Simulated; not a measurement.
**Rb3HS2O8: gradients before and after relaxing the atoms**

Start: a refined structure from the COD.

```cif
data_Rb3HS2O8
_symmetry_space_group_name_H-M 'C2/c'
_symmetry_Int_Tables_number 15
_cell_length_a 15.0410
_cell_length_b 5.8570
_cell_length_c 10.0950
_cell_angle_alpha 90.000
_cell_angle_beta 102.502
_cell_angle_gamma 90.000
loop_
_atom_site_label
_atom_site_type_symbol
_atom_site_symmetry_multiplicity
_atom_site_Wyckoff_symbol
_atom_site_fract_x
_atom_site_fract_y
_atom_site_fract_z
Rb1 Rb 4 e 0.5000 0.7448 0.7500
Rb3 Rb 8 f 0.6926 0.7288 0.1521
H H 4 b 0.5000 0.0000 0.5000
S S 8 f 0.3841 0.2221 0.5367
O13 O 8 f 0.4873 0.1819 0.5568
O17 O 8 f 0.3472 0.0263 0.5974
O21 O 8 f 0.3482 0.2323 0.3895
O25 O 8 f 0.8712 0.9363 0.6034
```

One atom of each set is listed; the run and its k-mesh use a cell of 28 atoms with edges of 8.07, 8.07, 10.10 Å.

The numbers come from a DFT calculation (PBE, plane waves and PAW, scalar-relativistic, 420 eV cutoff, Γ-centred 4×4×2 k-points, Fermi–Dirac smearing 0.02 eV).

The largest force at the start is 1.1 eV/Å. Relaxing the ions at fixed cell moves them by 0.029 Å at most (atom 14, O) and 0.022 Å rms. End positions:

Rb1 (0.5000, 0.7460, 0.7500)
Rb3 (0.6912, 0.7272, 0.1520)
H (0.5000, 0.0000, 0.5000)
S (0.3838, 0.2202, 0.5358)
O13 (0.4884, 0.1780, 0.5564)
O17 (0.3460, 0.0228, 0.5972)
O21 (0.3471, 0.2320, 0.3872)
O25 (0.8721, 0.9372, 0.6043)

| site | moved (Å) | first shell before | first shell after | V_zz before (10²¹ V/m²) | η before |
| --- | --- | --- | --- | --- | --- |
| Rb1 | 0.007 | 10 O at 2.82–3.20 Å | 10 O at 2.81–3.18 Å | -3.73 | 0.01 |
| Rb3 | 0.024 | 10 O at 2.92–3.45 Å; also 3 Rb at 3.74–3.84 Å | 10 O at 2.90–3.47 Å; also 3 Rb at 3.76–3.87 Å | 2.35 | 0.47 |
| H | 0.000 | 2 O at 1.24 Å, angle 180° | 2 O at 1.22 Å, angle 180° | -0.21 | 0.39 |
| S | 0.014 | 4 O at 1.46–1.54 Å | 4 O at 1.48–1.56 Å | 3.27 | 0.13 |
| O13 | 0.029 | 1 H at 1.24 Å, 1 S at 1.54 Å, angle 109° | 1 H at 1.22 Å, 1 S at 1.56 Å, angle 108° | 13.04 | 0.62 |
| O17 | 0.027 | 1 S at 1.47 Å | 1 S at 1.48 Å | 12.44 | 0.05 |
| O21 | 0.026 | 1 S at 1.47 Å | 1 S at 1.48 Å | 12.51 | 0.05 |
| O25 | 0.015 | 1 S at 1.46 Å | 1 S at 1.48 Å | 12.34 | 0.05 |

Task: How do the gradients change?

Result: 

| site | V_zz after | η after | change of V_zz |
| --- | --- | --- | --- |
| Rb1 | -3.70 | 0.03 | +0.03 |
| Rb3 | 2.38 | 0.45 | +0.03 |
| H | -0.34 | 0.94 | -0.13 |
| S | 3.18 | 0.12 | -0.09 |
| O13 | 13.63 | 0.56 | +0.59 |
| O17 | 13.14 | 0.05 | +0.70 |
| O21 | 13.19 | 0.04 | +0.68 |
| O25 | 13.11 | 0.04 | +0.77 |

The largest change of V_zz is on O25, from 12.34 to 13.11. In per cent, |V_zz| changes by -1 to +1 on Rb, -3 on S, +5 to +6 on O (all sites that start above 0.5). Where |V_zz| stays above 0.1, η moves most on H, from 0.39 to 0.94.

Without spin–orbit coupling (the program notes it for Rb) the gradients can shift by some per cent, and by up to a factor of two, as the program warns.
Before: At this cell the principal stresses reach 5 GPa in size with PBE, which can matter for small gradients.

Of two timed runs behind this (inputs of 28 atoms), the shorter needed 40 s of wall time and the longer 3.1 min, on one thread of Intel Xeon 6975P-C (Granite Rapids). Launch command: `dft run input.yaml --threads 1 --pin off --max-ram 3072MiB --backend cpu --events-out ev --progress --plain --runs-dir out`. The hosts were shared, and the program was a development build.
